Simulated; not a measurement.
The system is Te2Pd (Merenskyite).

```xyz
3
Lattice="4.0365 0.0000 0.0000 -2.0183 3.4957 0.0000 0.0000 0.0000 5.1262" Properties=species:S:1:pos:R:3 pbc="T T T"
Te    2.0183    1.1652    3.8446
Te    0.0000    2.3305    1.2815
Pd    0.0000    0.0000    0.0000
```

- Program: an electronic-structure code
- Task: relaxation of cell and atoms
- Functional: revPBE
- Dispersion: D3(BJ)
- Potentials or basis: built-in PAW
- Cutoff: 420 eV (not typed: the program's choice for these potentials)
- k mesh: 8 × 8 × 5
- Occupations: fermi-dirac, width 0.05 eV
- Spin: no spin polarisation

At the start: volume 24.11 Å³/atom.

Problem. Where does the relaxation end?

Solution. It ends after 7 steps and the volume is 23.21 Å³/atom (-3.7 %); space group P-3m1 (No. 164, to 0.05 Å).

The path:
| step | energy change (eV) | largest force (eV/Å) | volume (Å³) |
| --- | --- | --- | --- |
| 1 | 0.0000 | 1.0673 | 72.33 |
| 2 | -0.1030 | 0.5755 | 70.99 |
| 3 | -0.1454 | 0.0214 | 70.19 |
| 4 | -0.1469 | 0.0036 | 69.45 |
| 5 | -0.1470 | 0.0006 | 69.63 |
| 6 | -0.1470 | 0.0004 | 69.64 |
| 7 | -0.1462 | 0.0004 | 69.64 |

Final structure:
```
Te Pd
1.0
     4.02195    0.00000    0.00000
    -2.01097    3.48311    0.00000
     0.00000    0.00000    4.97137
Te Pd
2 1
Direct
  0.66667 0.33333 0.72275
  0.33333 0.66667 0.27725
  0.00000 0.00000 0.00000
```

Caveat: the plane-wave basis is chosen anew once the cell has moved, so the energies of steps on either side of that aren't comparable; the PAW data sets come from PBE, with cores solved anew for the run's functional, which leaves a small shift of forces and pressure.

Run time: the revPBE+D3(BJ) cell relaxation behind this (3 atoms in its input) needed 40 s (wall time) on 2 threads of Intel Xeon at 2.5 GHz (Skylake/Cascade Lake), with a peak memory of 0.43 GiB. Launch command: `dft run input.yaml --threads 2 --pin off --max-ram 5632MiB --backend cpu --events-out ev --progress --plain --runs-dir out`. The host was shared with other jobs. The program was a development build.
